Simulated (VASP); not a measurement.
# BaScO2F in VASP: one cell, several levels of theory

Aim: gap, levels, forces and stress of BaScO2F built on the database structure prototype at fixed geometry. Runs: PBE, r2SCAN. The results are then set beside those of the unnamed code for the same cell.

Program: VASP 6.6.1. PAW datasets, plane waves. Calculated at 0 K for a non-magnetic cell.

### Step 1. The structure to begin with

The cell comes from an earlier relaxation with r2SCAN in another program, then strained, with the atoms relaxed again.

It is tetragonal, P4/mmm (No. 123); a = 4.164 Å, c = 4.161 Å in the conventional setting, 14.43 Å³ an atom. Near Ba stand 8 O at 2.94 Å and 4 F at 2.94 Å; near Sc stand 2 F at 2.08 Å and 4 O at 2.08 Å; near O stand 2 Sc at 2.08 Å and 4 Ba at 2.94 Å; near F stand 2 Sc at 2.08 Å and 4 Ba at 2.94 Å.

The structure in full:

```cif
data_structure
_symmetry_space_group_name_H-M 'P4/mmm'
_symmetry_Int_Tables_number 123
_cell_length_a 4.1636
_cell_length_b 4.1636
_cell_length_c 4.1612
_cell_angle_alpha 90.000
_cell_angle_beta 90.000
_cell_angle_gamma 90.000
_cell_volume 72.14
loop_
_atom_site_label
_atom_site_type_symbol
_atom_site_symmetry_multiplicity
_atom_site_Wyckoff_symbol
_atom_site_fract_x
_atom_site_fract_y
_atom_site_fract_z
_atom_site_occupancy
Ba1 Ba 1 d 0.50000 0.50000 0.50000 1
Sc1 Sc 1 a 0.00000 0.00000 0.00000 1
O1 O 2 f 0.50000 0.00000 0.00000 1
F1 F 1 b 0.00000 0.00000 0.50000 1
```

### Step 2. PBE at this geometry

INCAR

```
ENCUT = 520.000000
SIGMA = 0.020000
EDIFF = 1.00e-07
GGA = PE
PREC = Accurate
IBRION = -1
ISIF = 2
ISMEAR = -1
NBANDS = 28
NELM = 120
NSW = 0
LASPH = .TRUE.
LCHARG = .TRUE.
LELF = .TRUE.
LWAVE = .FALSE.
LREAL = .FALSE.
```

KPOINTS

```
KPOINTS created by Atomic Simulation Environment
0
Gamma
6 6 6
0 0 0
```

KPOINTS_OPT

```
special points
6
Reciprocal
0.0000000000 0.0000000000 0.0000000000 1
0.0000000000 0.5000000000 0.0000000000 1
0.5000000000 0.5000000000 0.0000000000 1
0.0000000000 0.0000000000 0.5000000000 1
0.0000000000 0.5000000000 0.5000000000 1
0.5000000000 0.5000000000 0.5000000000 1
```

POSCAR

```
Ba Sc O  F
 1.0000000000000000
     4.1635583613192075   -0.0000000000000000    0.0000000000000000
    -0.0000000000000000    4.1635583613192075    0.0000000000000000
     0.0000000000000000    0.0000000000000000    4.1612342150243942
 Ba  Sc  O   F
   1   1   2   1
Cartesian
  2.0817791806596038  2.0817791806596038  2.0806171075121971
  0.0000000000000000 -0.0000000000000000  0.0000000000000000
  2.0817791806596038 -0.0000000000000000  0.0000000000000000
 -0.0000000000000000  2.0817791806596038  0.0000000000000000
  0.0000000000000000 -0.0000000000000000  2.0806171075121971
```

The run uses the recommended PBE PAW datasets (40 valence electrons a neutral cell).

Run with:

```
$ mpirun -np 1 vasp_std
```

Standard output, without the iteration lines:

```text
POSCAR found type information on POSCAR BaScO F
 POSCAR found :  4 types and       5 ions
 LDA part: xc-table for (Slater+PW92), standard interpolation
 POSCAR, INCAR and KPOINTS ok, starting setup
 FFT: planning ... GRIDC
 FFT: planning ... GRID_SOFT
 FFT: planning ... GRID
 WAVECAR not read
 entering main loop
 Start KPOINTS_OPT (optional k-point list driver)
k-point batch [1-6\6]
```

OSZICAR:

```text
N       E                     dE             d eps       ncg     rms          rms(c)
DAV:   1     0.473130201567E+03    0.47313E+03   -0.19460E+04  2240   0.147E+03
DAV:   2     0.101930106515E+02   -0.46294E+03   -0.44801E+03  2496   0.440E+02
DAV:   3    -0.421203354059E+02   -0.52313E+02   -0.50540E+02  3240   0.147E+02
DAV:   4    -0.440706856214E+02   -0.19504E+01   -0.19435E+01  3464   0.289E+01
DAV:   5    -0.441117646553E+02   -0.41079E-01   -0.41034E-01  3176   0.331E+00    0.186E+01
DAV:   6    -0.369131075477E+02    0.71987E+01   -0.40472E+01  3608   0.472E+01    0.869E+00
DAV:   7    -0.367938925852E+02    0.11921E+00   -0.25143E+00  3336   0.925E+00    0.496E+00
DAV:   8    -0.367237485109E+02    0.70144E-01   -0.53951E-01  3560   0.663E+00    0.737E-01
DAV:   9    -0.367156076734E+02    0.81408E-02   -0.34900E-02  3252   0.132E+00    0.348E-01
DAV:  10    -0.367154366603E+02    0.17101E-03   -0.12226E-02  3480   0.111E+00    0.726E-02
DAV:  11    -0.367157029913E+02   -0.26633E-03   -0.77864E-04  2868   0.207E-01    0.407E-02
DAV:  12    -0.367157553260E+02   -0.52335E-04   -0.25724E-04  3088   0.103E-01    0.222E-02
DAV:  13    -0.367157478115E+02    0.75145E-05   -0.59790E-05  3324   0.405E-02    0.580E-03
DAV:  14    -0.367157484664E+02   -0.65497E-06   -0.35034E-06  3144   0.127E-02    0.481E-03
DAV:  15    -0.367157481745E+02    0.29196E-06   -0.32712E-06  3236   0.909E-03    0.975E-04
DAV:  16    -0.367157482587E+02   -0.84216E-07   -0.13048E-07  1852   0.318E-03
   1 F= -.36715748E+02 E0= -.36715748E+02  d E =-.285900E-12
       N       E                     dE             ncg
DAV:   1     0.292830431084E+04   -0.55691E+04      336
DAV:   2     0.341338787968E+03   -0.25870E+04      340
DAV:   3     0.122387477596E+02   -0.32910E+03      476
DAV:   4    -0.478765765665E+01   -0.17026E+02      488
DAV:   5    -0.537858918585E+01   -0.59093E+00      532
DAV:   6    -0.538567278449E+01   -0.70836E-02      452
DAV:   7    -0.538591234770E+01   -0.23956E-03      520
DAV:   8    -0.538591451490E+01   -0.21672E-05      432
DAV:   9    -0.538591455003E+01   -0.35125E-07      384
```

The lines after F= are the extra pass for the points of KPOINTS_OPT, at fixed density; their E is not a total energy.

Parts of OUTCAR:

```text
k-points           NKPTS =     40   k-points in BZ     NKDIM =     40   number of bands    NBANDS=     28

   NELECT =      40.0000    total number of electrons

   dimension x,y,z NGX =    32 NGY =   32 NGZ =   32
   dimension x,y,z NGXF=    64 NGYF=   64 NGZF=   64

  energy-cutoff  :      520.00
  volume of cell :       72.14
      direct lattice vectors                 reciprocal lattice vectors
     4.163558361  0.000000000  0.000000000     0.240179172  0.000000000  0.000000000
     0.000000000  4.163558361  0.000000000     0.000000000  0.240179172  0.000000000
     0.000000000  0.000000000  4.161234215     0.000000000  0.000000000  0.240313318

 k-points in reciprocal lattice and weights: KPOINTS created by Atomic Simulation Env
   0.00000000  0.00000000  0.00000000       0.005
   0.16666667  0.00000000  0.00000000       0.019
   0.33333333  0.00000000  0.00000000       0.019
   0.50000000  0.00000000  0.00000000       0.009
   0.16666667  0.16666667  0.00000000       0.019
   0.33333333  0.16666667  0.00000000       0.037
   0.50000000  0.16666667  0.00000000       0.019
   0.33333333  0.33333333  0.00000000       0.019
[... 32 more k-points ...]

 E-fermi :   3.5839

 k-point     1 :       0.0000    0.0000    0.0000
  band No.  band energies     occupation
      1     -44.8504      2.00000
      2     -23.8097      2.00000
      3     -23.4352      2.00000
      4     -23.4352      2.00000
      5     -23.1998      2.00000
      6     -21.1885      2.00000
      7     -13.2185      2.00000
      8     -12.8321      2.00000
      9      -8.3722      2.00000
     10      -8.3722      2.00000
     11      -8.1086      2.00000
     12      -2.5990      2.00000
     13      -2.3259      2.00000
     14      -2.3259      2.00000
     15       1.4528      2.00000
     16       1.4528      2.00000
     17       1.9604      2.00000
     18       1.9654      2.00000
     19       2.7420      2.00000
     20       2.7420      2.00000
     21       6.1756      0.00000
     22       6.1756      0.00000
     23       6.3964      0.00000
     24       6.5170      0.00000
     25       6.7750      0.00000
     26       8.0935      0.00000
     27       8.7524      0.00000
     28       9.1054      0.00000

 k-point     2 :       0.1667    0.0000    0.0000
  band No.  band energies     occupation
      1     -44.8500      2.00000
      2     -23.8089      2.00000
      3     -23.4879      2.00000
      4     -23.4343      2.00000
      5     -23.1500      2.00000
      6     -21.2113      2.00000
      7     -13.1699      2.00000
      8     -12.7841      2.00000
      9      -8.3411      2.00000
     10      -8.3382      2.00000
     11      -8.0852      2.00000
     12      -2.6101      2.00000
     13      -2.4313      2.00000
     14      -2.4261      2.00000
     15       1.1084      2.00000
     16       1.4679      2.00000
     17       1.7426      2.00000
     18       1.8202      2.00000
     19       2.2266      2.00000
     20       2.5272      2.00000
     21       6.2592      0.00000
     22       6.6341      0.00000
     23       6.8403      0.00000
     24       6.8885      0.00000
     25       7.2337      0.00000
     26       8.3528      0.00000
     27       9.0002      0.00000
     28       9.6482      0.00000

 k-point     3 :       0.3333    0.0000    0.0000
  band No.  band energies     occupation
      1     -44.8490      2.00000
      2     -23.8071      2.00000
      3     -23.5708      2.00000
      4     -23.4325      2.00000
      5     -23.0694      2.00000
      6     -21.2596      2.00000
      7     -13.1742      2.00000
      8     -12.5732      2.00000
      9      -8.2766      2.00000
     10      -8.2704      2.00000
     11      -8.0374      2.00000
     12      -2.6393      2.00000
     13      -2.6360      2.00000
     14      -2.6072      2.00000
     15       0.3381      2.00000
     16       1.4147      2.00000
     17       1.5152      2.00000
     18       1.5261      2.00000
     19       1.5436      2.00000
     20       2.1609      2.00000
     21       6.4460      0.00000
     22       7.5321      0.00000
     23       7.5361      0.00000
     24       7.7426      0.00000
     25       8.2783      0.00000
     26       8.7087      0.00000
     27       9.6693      0.00000
     28      10.0563      0.00000

 k-point     4 :       0.5000    0.0000    0.0000
  band No.  band energies     occupation
      1     -44.8485      2.00000
      2     -23.8063      2.00000
      3     -23.6072      2.00000
      4     -23.4317      2.00000
      5     -23.0323      2.00000
      6     -21.2851      2.00000
      7     -13.1998      2.00000
      8     -12.4367      2.00000
      9      -8.2432      2.00000
     10      -8.2364      2.00000
     11      -8.0129      2.00000
     12      -2.7422      2.00000
     13      -2.6875      2.00000
     14      -2.6508      2.00000
     15      -0.0713      2.00000
     16       1.3036      2.00000
     17       1.3095      2.00000
     18       1.3567      2.00000
     19       1.5597      2.00000
     20       1.9827      2.00000
     21       6.5524      0.00000
     22       7.9222      0.00000
     23       8.0044      0.00000
     24       8.2688      0.00000
     25       8.3660      0.00000
     26       9.3062      0.00000
     27       9.8626      0.00000
     28       9.9636      0.00000

 k-point     5 :       0.1667    0.1667    0.0000
  band No.  band energies     occupation
      1     -44.8495      2.00000
      2     -23.8080      2.00000
      3     -23.4957      2.00000
      4     -23.4645      2.00000
      5     -23.1181      2.00000
      6     -21.2278      2.00000
      7     -13.0771      2.00000
      8     -12.7817      2.00000
      9      -8.3838      2.00000
     10      -8.2682      2.00000
     11      -8.0608      2.00000
     12      -2.6375      2.00000
     13      -2.6145      2.00000
     14      -2.3010      2.00000
     15       0.9315      2.00000
     16       1.2671      2.00000
     17       1.5367      2.00000
     18       1.6635      2.00000
     19       1.7040      2.00000
     20       2.5196      2.00000
     21       6.6503      0.00000
     22       6.7450      0.00000
     23       6.9103      0.00000
     24       7.5254      0.00000
     25       7.5989      0.00000
     26       8.5028      0.00000
     27       9.5025      0.00000
     28       9.9590      0.00000

 k-point     6 :       0.3333    0.1667    0.0000
  band No.  band energies     occupation
      1     -44.8485      2.00000
      2     -23.8063      2.00000
      3     -23.5600      2.00000
      4     -23.4658      2.00000
      5     -23.0620      2.00000
      6     -21.2627      2.00000
      7     -13.0376      2.00000
      8     -12.6187      2.00000
      9      -8.3572      2.00000
     10      -8.2427      2.00000
     11      -8.0109      2.00000
     12      -2.7159      2.00000
     13      -2.6261      2.00000
     14      -2.3816      2.00000
     15       0.3042      2.00000
     16       0.7417      2.00000
     17       1.2195      2.00000
     18       1.3477      2.00000
     19       1.3814      2.00000
     20       2.3955      2.00000
     21       6.8384      0.00000
     22       7.5399      0.00000
     23       7.5606      0.00000
     24       8.1672      0.00000
     25       8.4534      0.00000
     26       9.0084      0.00000
     27       9.8962      0.00000
     28      10.3395      0.00000

 k-point     7 :       0.5000    0.1667    0.0000
  band No.  band energies     occupation
      1     -44.8481      2.00000
      2     -23.8055      2.00000
      3     -23.5935      2.00000
      4     -23.4621      2.00000
      5     -23.0355      2.00000
      6     -21.2809      2.00000
      7     -13.0626      2.00000
      8     -12.4851      2.00000
      9      -8.2914      2.00000
     10      -8.2837      2.00000
     11      -7.9853      2.00000
     12      -2.6335      2.00000
     13      -2.6169      2.00000
     14      -2.5561      2.00000
     15      -0.0955      2.00000
     16       0.4906      2.00000
     17       1.1212      2.00000
     18       1.1631      2.00000
     19       1.3941      2.00000
     20       2.3046      2.00000
     21       6.9205      0.00000
     22       8.0048      0.00000
     23       8.1772      0.00000
     24       8.2208      0.00000
     25       8.5554      0.00000
     26       9.6616      0.00000
     27       9.7994      0.00000
     28      10.2549      0.00000

[... the tables of k-points 8 to 40 left out ...]

  Total        1.8046689      1.8046689      1.8376177      0.0000000      0.0000000      0.0000000
  in kB       40.0826696     40.0826696     40.8144799      0.0000000      0.0000000      0.0000000
  external PRESSURE =      40.3266063 kB  Pullay stress =       0.0000000 kB

 POSITION                                       TOTAL-FORCE (eV/Angst)
 -----------------------------------------------------------------------------------
      2.08178      2.08178      2.08062         0.000000      0.000000      0.000000
      0.00000      0.00000      0.00000         0.000000      0.000000      0.000000
      2.08178      0.00000      0.00000         0.000000      0.000000      0.000000
      0.00000      2.08178      0.00000         0.000000      0.000000      0.000000
      0.00000      0.00000      2.08062         0.000000      0.000000      0.000000
 -----------------------------------------------------------------------------------
    total drift:                                0.000000      0.000000     -0.000000

  FREE ENERGIE OF THE ION-ELECTRON SYSTEM (eV)
  ---------------------------------------------------
  free  energy   TOTEN  =       -36.7157482587 eV

  energy  without entropy=      -36.7157482587  energy(sigma->0) =      -36.71574826
```

Hardware: 1 MPI rank of Intel Xeon Platinum 8488C, shared host.

The levels at the points of KPOINTS_OPT are read from vasprun.xml.

Band energies at the special points (eV, zero at the top of v, the last band that the electrons fill by count):

```
point    v−1      v     c   c+1
    Γ  -0.36  -0.36  3.07  3.07
    X  -1.54  -1.12  3.45  4.82
    M  -2.47  -0.10  4.43  4.91
    Z  -0.51  -0.51  3.75  4.25
    R  -1.18  -0.95  3.96  5.17
    A  -1.33   0.00  4.36  5.37
```

PBE gives an indirect gap of 3.07 eV, from A to Γ; the least direct gap is 3.43 eV. The pressure is 4.03 GPa; the forces vanish within 0.01 eV/Å.

Density in a lattice plane of the grid's cell (edges 4.16 and 4.16 Å, at 1.000 of the third edge), which holds Sc and O and F.

Ten even steps from ' ' (0.03 e/Å³) to '@' (14.01 e/Å³):
```
**++==::..        ..--======--..        ..::==++
==--::..          ....::::::....          ..::--
::....                ......                ....
                                                
                                                
                                                
....                                          ..
==--::..                                  ..::--
%%**==..                                  ..==**
@@%%++::                                  ::++%%
%%**==..                                  ..==**
==--::..                                  ..::--
....                                          ..
                                                
                                                
                                                
::....                ......                ....
==--::..          ....::::::....          ..::--
**++==::..        ..--======--..        ..::==++
##**==::..      ..::--++++++--::..      ..::==**
```
Columns run along the first of these edges and rows up along the second, over one cell in 24 and 20 even steps from the bottom left corner. Atoms in the plane (fractional): Sc at (0.00, 0.00), O at (0.50, 0.00), F at (0.00, 0.50).

ELF in the same plane.

Values, 12 rows by 12 columns:
```
0.82 0.78 0.51 0.22 0.74 0.80 0.68 0.80 0.74 0.22 0.51 0.78
0.63 0.53 0.20 0.14 0.61 0.79 0.80 0.79 0.61 0.14 0.20 0.53
0.17 0.13 0.06 0.06 0.28 0.53 0.60 0.53 0.28 0.06 0.06 0.13
0.72 0.66 0.39 0.09 0.06 0.15 0.21 0.15 0.06 0.09 0.39 0.66
0.74 0.80 0.73 0.29 0.03 0.02 0.03 0.02 0.03 0.29 0.73 0.80
0.48 0.74 0.78 0.40 0.05 0.02 0.01 0.02 0.05 0.40 0.78 0.74
0.74 0.80 0.73 0.29 0.03 0.02 0.03 0.02 0.03 0.29 0.73 0.80
0.72 0.66 0.39 0.09 0.06 0.15 0.21 0.15 0.06 0.09 0.39 0.66
0.17 0.13 0.06 0.06 0.28 0.53 0.60 0.53 0.28 0.06 0.06 0.13
0.63 0.53 0.20 0.14 0.61 0.79 0.80 0.79 0.61 0.14 0.20 0.53
0.82 0.78 0.51 0.22 0.74 0.80 0.68 0.80 0.74 0.22 0.51 0.78
0.85 0.82 0.61 0.26 0.77 0.70 0.30 0.70 0.77 0.26 0.61 0.82
```
Columns run along the first of these edges and rows up along the second, over one cell in 12 and 12 even steps from the bottom left corner. Atoms in the plane (fractional): Sc at (0.00, 0.00), O at (0.50, 0.00), F at (0.00, 0.50).

Both are smooth fields of the valence electrons: close to the nuclei they are not physical.

The highest ELF values outside the cores: 0.84 in the shell around O, 0.6 Å from O; 0.83 in the shell around F, 0.6 Å from F.

(Continued in part 2 of 2.)

Wall-clock times with 5 atoms in the input: PBE single point, 74 s; r2SCAN single point, 3.1 min. They ran on one MPI rank of Intel Xeon Platinum 8488C. Each time covers all that its run computed. The machines were shared with other jobs.
